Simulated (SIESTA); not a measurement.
# HgTe under changes of volume

One of the cells (32.606 Å³/atom); the others are scaled copies at fixed shape and fractional positions:

```
Hg Te
1.0
     4.65544    0.00000    0.00000
    -2.32772    4.03173    0.00000
     0.00000    0.00000   10.42319
Hg Te
3 3
Direct
  0.68386 0.00000 0.33333
  0.00000 0.68386 0.66667
  0.31614 0.31614 0.00000
  0.51443 0.00000 0.83333
  0.00000 0.51443 0.16667
  0.48557 0.48557 0.50000
```

Measurements of this composition are mostly on another form, of space group No. 216.

* Program: SIESTA 5.4.2
* Functional: LDA
* Potentials or basis: PseudoDojo 0.4 standard (LDA files)
* Basis: DZP (energy shift 0.003 Ry; two zetas on semicore shells)
* Grid cutoff: 800 Ry
* Energy shift: 0.003 Ry
* k mesh: 5 × 5 × 2
* Occupations: fermi-dirac, width 0.05 eV
* Spin: no spin polarisation

```csv
volume (Å³/atom),energy over the lowest point (meV/atom),pressure (GPa),gap on the mesh (eV),largest force (eV/Å)
30.650,0.00,-1.1,0.71,0.736
31.302,6.62,-2.1,0.68,0.570
31.954,17.04,-3.0,0.66,0.415
32.606,30.76,-3.7,0.63,0.273
33.258,47.39,-4.4,0.61,0.140
33.911,66.55,-5.0,0.58,0.107
34.563,?,?,?,?
```

Question: What does the run at 34.563 Å³/atom give?

Answer: Energy over the lowest point 87.91 meV/atom; pressure -5.5 GPa; gap on the mesh 0.56 eV; largest force 0.101 eV/Å.

Worked out: A Birch-Murnaghan fit of order 3 (a polynomial in V^(-2/3)) to the other rows has its minimum at 30.01 Å³/atom, just outside them, with B0 = V·E''(V) = 56 GPa and B' = 5.2 at fixed shape and positions, which overstates the stiffness. It gives 87.88 meV/atom at 34.563 Å³/atom, against the run's 87.91, and -dE/dV = -5.5 GPa, against -5.5. A straight line through the other rows of the gap, of slope -1.26 eV per unit of ln V, extrapolates to 0.56 eV, against the run's 0.56.

Energies are extrapolated to zero smearing.

Caveats: short orbitals over semicore shells can move pressures by several GPa; the valence orbitals were made in a potential fitted to the semicore shell under them, which widens gaps by tenths of an eV or more; spin-orbit coupling is left out, which moves the levels of the heavy elements; an odd mesh through Γ misses points on the zone boundary, where band edges often lie; the basis of atomic orbitals isn't converged, which shifts pressures, moduli and gaps.

Time and hardware: 7 timed runs behind this (LDA single point; inputs of 6 atoms) took 54 to 61 s of wall time each (median 57 s), on one thread of Arm Neoverse V1. Launch command of the longest: `siesta < HgTe.fdf > HgTe.out 2>&1`. The hosts were shared, so the times are rough.
